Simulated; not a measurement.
# CsHSO4: Quadrupolar parameters

The cell is a Materials Project structure (computed, not necessarily an observed phase), taken as it stands.

```
Cs H S O
1.0
     5.60325    0.00000    0.00000
     0.00000    5.94646    0.00000
    -1.28670    0.00000    7.18284
Cs H S O
2 2 2 8
Direct
  0.01385 0.25000 0.71528
  0.98615 0.75000 0.28471
  0.50000 0.50000 0.00000
  0.50000 0.00000 0.00000
  0.54564 0.75000 0.75934
  0.45436 0.25000 0.24066
  0.37766 0.45674 0.11685
  0.62233 0.54326 0.88315
  0.68740 0.75000 0.61078
  0.37766 0.04326 0.11685
  0.62233 0.95674 0.88315
  0.71801 0.25000 0.29871
  0.31260 0.25000 0.38922
  0.28198 0.75000 0.70129
```

Sites (sets of like atoms) are named by element and the number of their first atom in this list.

The numbers come from a DFT calculation (r2SCAN, plane waves and PAW, scalar-relativistic, 500 eV cutoff, Γ-centred 4×4×3 k-points, Fermi–Dirac smearing 0.02 eV).

Conventions: |V_zz| ≥ |V_yy| ≥ |V_xx|, η = (V_xx − V_yy)/V_zz, C_Q = eQV_zz/h. Directions are in the Cartesian axes of the cell vectors above, for the atom listed; none is given where the gradient is under 0.02 or η is above 0.95.

```csv
site,first atom,first shell,V_zz (10²¹ V/m²),η,"direction of V_zz (x, y, z)"
Cs,1,12 O at 3.14–3.83 Å; also 1 O at 4.22 Å,-2.69,0.93,0.83 0.00 -0.55
H,3,"2 O at 1.21 Å, angle 180°",0.36,0.81,0.79 0.05 -0.61
S,5,4 O at 1.45–1.54 Å,-4.16,0.80,0.93 0.00 -0.38
O7,7,"1 H at 1.21 Å, 1 S at 1.54 Å, angle 117°; also 1 Cs at 3.21 Å",14.51,0.43,-0.04 0.76 -0.64
O9,9,1 S at 1.45 Å; also 1 Cs at 3.14 Å,13.22,0.05,-0.68 0.00 0.74
O12,12,1 S at 1.46 Å; also 3 Cs at 3.20–3.34 Å,13.13,0.01,0.96 0.00 0.29
```

At O9 and O12 V_zz points along its bond to S (within 1°) in each case. At O7 V_zz points along the longer of its two bonds, to S (within 9°).

The largest force is 0.5 eV/Å, so the atoms aren't at the calculated equilibrium and relaxing them would move these values. Without spin–orbit coupling (the program notes it for Cs) the gradients can shift by some per cent, and by up to a factor of two, as the program warns. Where η is near 1 the sign of V_zz means little.

The run behind this (14 atoms in its input) took 45 s (wall time) on one thread of Arm Neoverse V2. The command was `dft run input.yaml --threads 1 --pin off --max-ram 2560MiB --backend cpu --events-out ev --progress --plain --runs-dir out`. The host was shared with other jobs. The program was a development build.
